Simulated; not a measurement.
# SrMgF4: a short molecular-dynamics run

What does SrMgF4 do over 30 steps of 1 fs at constant energy, with velocities drawn for 900 K? The cell is a database structure of 12 atoms, taken as it stands, without a relaxation.

The COD cell was measured well above room temperature, so it is larger than a cold one.

All numbers below are computed with an electronic-structure code (DFT PBE, plane waves, PAW, scalar-relativistic, no spin polarisation).

The cell holds 12 atoms (F8Mg2Sr2): a = 3.972 Å, b = 7.574 Å, c = 5.689 Å, α = 90.00°, β = 90.00°, γ = 74.80°.

Structure file:

```
Sr Mg F
1.0
     3.97227    0.00000    0.00000
     1.98613   -7.30889    0.00000
     0.00000    0.00000   -5.68850
Sr Mg F
2 2 8
Direct
  0.34183 0.31634 0.95382
  0.65817 0.68366 0.45382
  0.91650 0.16700 0.40520
  0.08350 0.83300 0.90520
  0.83980 0.32040 0.68700
  0.16020 0.67960 0.18700
  0.03270 0.93460 0.57090
  0.96730 0.06540 0.07090
  0.79990 0.40020 0.21310
  0.20010 0.59980 0.71310
  0.41570 0.16860 0.38700
  0.58430 0.83140 0.88700
```

The structure above is the start of the run; the results belong to its end.

| quantity | value |
| --- | --- |
| length | 30 steps of 1 fs |
| temperature, first and last step | 900 and 361 K |
| temperature, second half | mean 393 K, from 353 to 510 K |
| potential energy, second half | +60 meV/atom from the start |
| largest change of the total energy | 0.07 meV/atom |
| mean square displacement, second half | F 0.030, Mg 0.028, Sr 0.012 Å² |

**Reading.** The temperature starts at 900 K and averages 393 K in the second half, where it ranges from 353 to 510 K. The total energy strays from its start by at most 0.07 meV/atom, 0.1 % of the mean kinetic energy, which is good for a step of 1 fs. The farthest move is 0.36 Å, against a mean nearest distance of 2.0 Å at the start: no atom has changed site so far. A run of 30 fs with 12 atoms shows the motion but fixes no equilibrium value.

Q: Write an input and a launch command for the first run that leads to these results.

A: The one that was run. It is one of several that fit.

input.yaml

```yaml
crystal:
  lattice:
    - [3.972266, 0.0, 0.0]
    - [1.986133, -7.308888, 0.0]
    - [0.0, 0.0, -5.688502]
  atoms:
    - { symbol: Sr, position: [0.34183, 0.31634, 0.95382] }
    - { symbol: Sr, position: [0.65817, 0.68366, 0.45382] }
    - { symbol: Mg, position: [0.9165, 0.167, 0.4052] }
    - { symbol: Mg, position: [0.0835, 0.833, 0.9052] }
    - { symbol: F, position: [0.8398, 0.3204, 0.687] }
    - { symbol: F, position: [0.1602, 0.6796, 0.187] }
    - { symbol: F, position: [0.0327, 0.9346, 0.5709] }
    - { symbol: F, position: [0.9673, 0.0654, 0.0709] }
    - { symbol: F, position: [0.7999, 0.4002, 0.2131] }
    - { symbol: F, position: [0.2001, 0.5998, 0.7131] }
    - { symbol: F, position: [0.4157, 0.1686, 0.387] }
    - { symbol: F, position: [0.5843, 0.8314, 0.887] }
kpoints:
  mp_grid: { grid: [4, 2, 3] }
magnetization:
  spin_polarized: false
scf:
  occupations: { method: fermi_dirac, width: 0.1 }
hamiltonian:
  pseudopotentials: { kind: paw }
  xc: pbe
basis:
  ecutwfc: 420
md:
  timestep: 1.0
  n_steps: 30
  ensemble: nve
  temperature: 900.0
  initial_velocities: maxwell_boltzmann
  seed: 114006
```

Run with:

```sh
$ dft run input.yaml --threads 2 --pin off --max-ram 2560MiB --backend cpu --events-out ev --progress --plain --runs-dir out
```

Run time: the run behind this (12 atoms in its input) took 3.4 min on 2 threads (processor not recorded). The program was a development build.
